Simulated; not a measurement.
A run of the program:

Contents of input.yaml:

```yaml
crystal:
  lattice:
    - [4.2976524075, 0.0, 0.0]
    - [-2.1488262038, 3.7218761616, 0.0]
    - [0.0, 0.0, 7.0078730001]
  atoms:
    - { symbol: Cd, position: [0.3333333333, 0.6666666667, 0.009644] }
    - { symbol: Cd, position: [0.0, 0.0, 0.490227] }
    - { symbol: Se, position: [0.3333333333, 0.6666666667, 0.625746] }
    - { symbol: S, position: [0.0, 0.0, 0.122382] }
kpoints:
  mp_grid: { grid: [4, 4, 2] }
scf:
  occupations: { method: fermi_dirac, width: 0.03 }
hamiltonian:
  xc: pbe
  pseudopotentials: { kind: all_electron, lapw: { basis_error: 0.002 } }
output:
  forces: true
  stress: true
  eigenvalues: true
```

Potentials or basis: all-electron LAPW, scalar-relativistic.

Launch:

```sh
$ dft run input.yaml --threads 2 --pin off --max-ram 6144MiB --backend cpu --events-out ev --progress --plain --runs-dir out
```

Hardware: 2 threads of Intel(R) Xeon(R) Processor @ 2.70GHz (shared host).

Task: How long does it take, and how much memory?

Result: Wall time 15 s on 2 threads of Intel(R) Xeon(R) Processor @ 2.70GHz, on a shared host, peak memory 0.39 GiB. Counts: scf iterations 11, plane waves 989, k points 8, bands 47.
